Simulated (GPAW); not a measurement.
# C (C2/m) in GPAW: equation of state with r2SCAN

Aim: the equation of state of C with r2SCAN.

Program: GPAW 26.7.0. These are calculated values, not measurements. Logs are shortened: lines on timing, memory, paths and dates and some standing lists are left out, and cuts for length are marked. The log counts tension as positive stress, the text compression.

### 1 The crystal as given

Symmetry: C2/m, No. 12, monoclinic system. Conventional cell: a = 4.255 Å, b = 2.457 Å, c = 3.765 Å, α = 90.00°, β = 111.49°, γ = 90.00°. C (site symmetry m) has 3 C at 1.42 Å as nearest neighbours.

This is a stacking variant of graphite.

### 2 Equation of state, r2SCAN

run.py reads:

```python
from ase import Atoms
from ase.eos import EquationOfState
from ase.io import Trajectory
from ase.units import GPa
from ase.parallel import parprint
from gpaw import GPAW, PW

atoms = Atoms(['C', 'C'],
              cell=[[2.1273203072, -1.22828244, 0.0],
                    [2.1273203072, 1.22828244, 0.0],
                    [-1.3790696309, 0.0, 3.5028300786]],
              scaled_positions=[[0.16664447, 0.16664447, 0.99990696],
                                [0.83335553, 0.83335553, 0.00009304]],
              pbc=True)

traj = Trajectory('eos.traj', 'w')
volumes, energies = [], []
for x in [0.94, 0.96, 0.98, 1.0, 1.02, 1.04, 1.06]:
    a = atoms.copy()
    a.set_cell(atoms.cell * x**(1 / 3), scale_atoms=True)
    calc = GPAW(mode=PW(800),
                xc='MGGA_X_R2SCAN+MGGA_C_R2SCAN',
                kpts={'size': (10, 10, 6), 'gamma': True},
                occupations={'name': 'fermi-dirac', 'width': 0.05},
                nbands=11,
                convergence={'density': 1e-05, 'energy': 1e-05},
                maxiter=150,
                txt=f'eos-{x:.2f}.txt')
    a.calc = calc
    energies.append(a.get_potential_energy(force_consistent=True))
    volumes.append(a.get_volume())
    p = -a.get_stress()[:3].mean() / GPa
    calc.write(f'eos-{x:.2f}.gpw')
    traj.write(a)
    parprint(f'{x:.2f} {volumes[-1]:10.4f} A^3 {energies[-1]:14.6f} eV {p:9.3f} GPa', flush=True)

v0, e0, B = EquationOfState(volumes, energies, eos='birchmurnaghan').fit()
parprint(f'V0 = {v0:.4f} A^3, E0 = {e0:.6f} eV, B0 = {B / GPa:.2f} GPa')
```

Potentials or basis: GPAW PAW data sets (gpaw-data 1.2.1), pw.

On the command line:

```sh
> OMP_NUM_THREADS=1 mpirun -n 4 gpaw python run.py
```

Output:

```text
__  _  _
 | _ |_)|_||  |
 |__||  | ||/\| - 26.7.0

Input parameters:
  mode=PW(ecut=800.0),
  convergence={'density': 1e-05, 'energy': 1e-05},
  kpts=MonkhorstPack(size=(10, 10, 6), gamma=True),
  maxiter=150,
  nbands=11,
  occupations=Occupations(name='fermi-dirac', width=0.05),
  xc=XC(name='MGGA_X_R2SCAN+MGGA_C_R2SCAN')

Diagonalizing LCAO Hamiltonian
Converting LCAO to pw mode

       C

                 C

Atoms  # Å, Bohr magnetons
|   | symbol |         x |         y |        z |    initial magnetic moments |
|---|--------|-----------|-----------|----------|-----------------------------|
| 0 |      C | -0.656253 | -0.000000 | 3.431004 | ( 0.0000,  0.0000,  0.0000) |
| 1 |      C |  3.473123 |  0.000000 | 0.000319 | ( 0.0000,  0.0000,  0.0000) |

Unit cell  # Å
| periodic |         x |         y |        z |  lengths |     angles |
|----------|-----------|-----------|----------|----------|------------|
|      yes |  2.083893 | -1.203208 | 0.000000 | 2.406309 | 108.496630 |
|      yes |  2.083893 |  1.203208 | 0.000000 | 2.406309 | 108.496630 |
|      yes | -1.350917 |  0.000000 | 3.431324 | 3.687677 |  60.002969 |

Number of symmetries: 4
Symmetry operations  # r_c * U_cc + t_c -> r_c
|   | kind |            matrix            |
|---|------|------------------------------|
| 0 |  E   |  1, 0, 0,  0, 1, 0,  0, 0, 1 |
| 1 |  σ   |  0, 1, 0,  1, 0, 0,  0, 0, 1 |
| 2 |  C2  |  0,-1, 0, -1, 0, 0,  0, 0,-1 |
| 3 |  i   | -1, 0, 0,  0,-1, 0,  0, 0,-1 |

BZ-sampling:
  Number of BZ points: 600
  Number of IBZ points: 172

  Monkhorst-Pack size: [10, 10, 6]
  Monkhorst-Pack shift: [0.05, 0.05, 0.08333333333333333]

K-points  # in reciprocal-cell coordinates
|     |                                coordinates |     weight |
|-----|--------------------------------------------|------------|
|   0 | (  0.00000000,   0.00000000,   0.00000000) | 0.00166667 |
|   1 | (  0.00000000,   0.00000000,   0.16666667) | 0.00333333 |
|   2 | (  0.00000000,   0.00000000,   0.33333333) | 0.00333333 |
|   3 | (  0.00000000,   0.00000000,   0.50000000) | 0.00166667 |
|   4 | (  0.10000000,  -0.10000000,   0.00000000) | 0.00333333 |
|   5 | (  0.10000000,  -0.10000000,   0.16666667) | 0.00666667 |
|   6 | (  0.10000000,  -0.10000000,   0.33333333) | 0.00666667 |
|   7 | (  0.10000000,  -0.10000000,   0.50000000) | 0.00333333 |
|   8 | (  0.10000000,   0.00000000,  -0.33333333) | 0.00666667 |
|   9 | (  0.10000000,   0.00000000,  -0.16666667) | 0.00666667 |
| ... |                                            |            |
| 171 | (  0.50000000,   0.50000000,   0.50000000) | 0.00166667 |

Plane wave coefficients: 904
Cutoff: 800.0 eV

Spin-components: 1 (collinear spins)
Bands:           11
Projectors:      10
Spin-degeneracy: 2
Datatype:        complex128

Parallelization:
  kpt:    4
  domain: 1
  band:   1

Density:
  Valence electrons: 8.0
  Components: 1
  Grid points: [16 16 25]
  Charge: 0.0  # |e|

Potential:
  Grid points: [16 16 25]

species:
  C:
    name:    Carbon
    Z:       6.0
    valence: 4
    core:    2
    charge:  0.0  # [|e|]
    compensation charges:
      type: gauss
      rc: 0.20  # [Å]
      lmax: 2
    cutoffs:
      filter: 1.14  # [Å]
      core: 1.14  # [Å]
    projectors
    | kind |    occ | energy [eV] | rcut [Å] |
    |------|--------|-------------|----------|
    |   2s |  2.000 |     -13.751 |    0.635 |
    |   2p |  2.000 |      -5.284 |    0.635 |
    |    s |        |      13.461 |    0.635 |
    |    p |        |      21.927 |    0.635 |
    |    d |        |       0.000 |    0.635 |

    Using partial waves for C as LCAO basis

Reference energy: -2055.256231  # eV

eigensolver:
  PPCG
  Converge bands: occupied
  niter=2

density mixing:
  MSR1-Mixer
  Pratt-step length: 0.05
  Maximum mixing coefficient: 0.75
  Old densities: 10
  SVD Regularization: 0.005
  Good broyden scale: 1.0
  Trust region scale: 1.0
  Backstep threshold: 4.0
  History deletion threshold: 6.0
  Fourier metric: weight=20.0, sigma=0.015

occupation numbers:
  Fermi-Dirac:
    width: 0.0500  # eV

poisson solver:
  ecut: 6400.0  # eV

xc functional:
  name: MGGA_X_R2SCAN+MGGA_C_R2SCAN with 2 nearest neighbor stencil

convergence criteria:
[... 6 lines left out ...]
|iter     | |      energy | eigst |  dens |
|---------|-|-------------|-------|-------|
|iter:   1| |  -22.551717 | +0.61 |       |
|iter:   2| |  -20.637190 | -1.13 | -0.75 |
|iter:   3| |  -19.843462 | -0.98 | -0.77 |
|iter:   4| |  -19.845027 | -2.84 | -1.55 |
|iter:   5| |  -19.846657 | -3.75 | -1.91 |
|iter:   6| |  -19.846659 | -5.52 | -3.18 |
|iter:   7| |  -19.846660c| -7.19 | -3.80 |
|iter:   8| |  -19.846660c| -8.06c| -5.00 |
|iter:   9| |  -19.846660c| -8.94c| -5.72c|

Converged in 9 steps
Energy contributions relative to reference atoms: (reference = -2055.256231)

Energy contributions:
  Kinetic:          22.366445
  Coulomb:         -21.377952
  Zero:              0.027671
  External:          0.000000
  Xc:              -20.862824
  Entropy:          -0.000000
  Spinorbit:         0.000000
  ----------------------------
  Free energy:     -19.846660
  Extrapolated:    -19.846660

dipole moment: (0.000001, 0.000000, 0.000002)  # |e|*Ang

Fermi level: 6.497
Eigenvalues  # (at kpt = [0.000, 0.000, 0.000])
| band index |      eig [eV] | occ [0-2] |
|------------|---------------|-----------|
|          0 |       -15.069 |     2.000 |
|          1 |        -1.218 |     2.000 |
|          2 |         3.215 |     2.000 |
|          3 |         3.219 |     2.000 |
|          4 |        10.382 |     0.000 |
|          5 |        15.595 |     0.000 |
|          6 |        15.597 |     0.000 |
|          7 |        19.659 |     0.000 |
|          8 |        21.277 |     0.000 |
|          9 |        31.380 |     0.000 |
|         10 |        32.845 |     0.000 |

Gap: 1.516 eV
Transition (v -> c):
  (s=0, k=48, n=3, [0.30, -0.30, 0.00]) -> (s=0, k=96, n=4, [0.40, -0.30, 0.33])
Direct/indirect transitions are different
Direct gap: 1.545 eV
Transition at: (s=0, k=96, n=3, [0.40, -0.30, 0.33])

Stress tensor  # eV/Ang^3
|         x |         y |         z |
|-----------|-----------|-----------|
| -0.173001 |  0.000000 |  0.000261 |
|  0.000000 | -0.172549 |  0.000000 |
|  0.000261 |  0.000000 | -0.000690 |

# Writing to eos-0.94.gpw (mode='')
```

Wall time 2.3 min (4 MPI ranks of Arm Neoverse V2, shared host); peak memory 0.3 GiB.

What came out:

| Quantity | Value |
| --- | --- |
| Equilibrium volume | 9.16 Å³/atom (rough: see the caveat) |
| Bulk modulus at fixed shape and positions | 276 GPa (rough) |

Energy against volume, from the lowest point:
```tsv
volume (Å³/atom)	energy (meV/atom)
8.604	31.45
8.787	13.65
8.970	3.41
9.153	0.00
9.336	3.01
9.519	11.78
9.702	25.82
```

Caveat: the cell was scaled at fixed shape and fractional positions, which overstates the stiffness of a crystal with free parameters, most of all of layers and chains; the PAW data sets were made with another functional, which shifts forces and pressure a little.
